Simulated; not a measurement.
# SCF questions for SiO₂

We look at SiO₂: an experimental structure (space group I-42d), with 6 atoms per cell. Source: COD entry 9006285; the sample's temperature and pressure aren't taken into account, and it need not be the stable phase.

```xyz
6
Lattice="-2.3740 2.3740 3.7440 2.3740 -2.3740 3.7440 2.3740 2.3740 -3.7440" Properties=species:S:1:pos:R:3 pbc="T T T"
Si    0.0000    0.0000    0.0000
Si    0.0000    2.3740    1.8720
O     1.1870    2.9599    2.8080
O     0.5858    1.1870    0.9360
O    -1.1870    1.7882    2.8080
O    -0.5858    3.5611    0.9360
```

Numbers behind element symbols give the atom's place in this list.

Level of theory: DFT, PBE, PAW, plane waves, scalar-relativistic.

```yaml
Plane-wave_cutoff: 420 eV
k-point_mesh: 5×5×6 (Γ-centred)
Occupations: Fermi–Dirac smearing, 0.02 eV
Valence_electrons: 32
Spin: off
```

The starting density is a sum of atomic densities corrected by a trained network, so it is already close to self-consistency.

Gaps of semilocal functionals run low against measured ones.

The mesh has less symmetry than the lattice, which lowers the symmetry of the run.

Default run: converged in 6 iterations, with a gap of 6.04 eV on the k-mesh. The search for lower states is off, and runs that name a mixer don't switch to direct minimisation.

Problem. Change to 2 bands beyond the filled ones (limit 70 iterations). Does it converge, and to what?

Solution. Converged in 6 iterations: the same free energy.

Problem. Outcome with MSR1 mixing, preconditioner Kerker (limit 70 iterations)?

Solution. Converged in 6 iterations: the same free energy.

Problem. Outcome with Gaussian smearing, width 0.3 eV (limit 70 iterations)?

Solution. Converged in 6 iterations: free energy unchanged, zero-width estimate unchanged.

Problem. Change to linear mixing, β 0.9, no preconditioner (limit 70 iterations). Does it converge, and to what?

Solution. Cut off at the time limit after 69 iterations. The residual grows instead of falling: it starts at 2.3e-04 eV and lies around 5e+03 eV in the last third of the run, so the iteration is unstable (each step overshoots).

Cost: 5 timed runs behind this (inputs of 6 atoms; 1 unconverged or failed) lasted 2 s to 2.6 min of wall time each (median 2.3 s), on 2 threads of Intel Xeon 6975P-C (Granite Rapids). Launch command: `dft run input.yaml --threads 2 --pin off --max-ram 5120MiB --backend cpu --events-out ev --progress --plain --runs-dir out`. The hosts were shared with other jobs. The program was a development build.
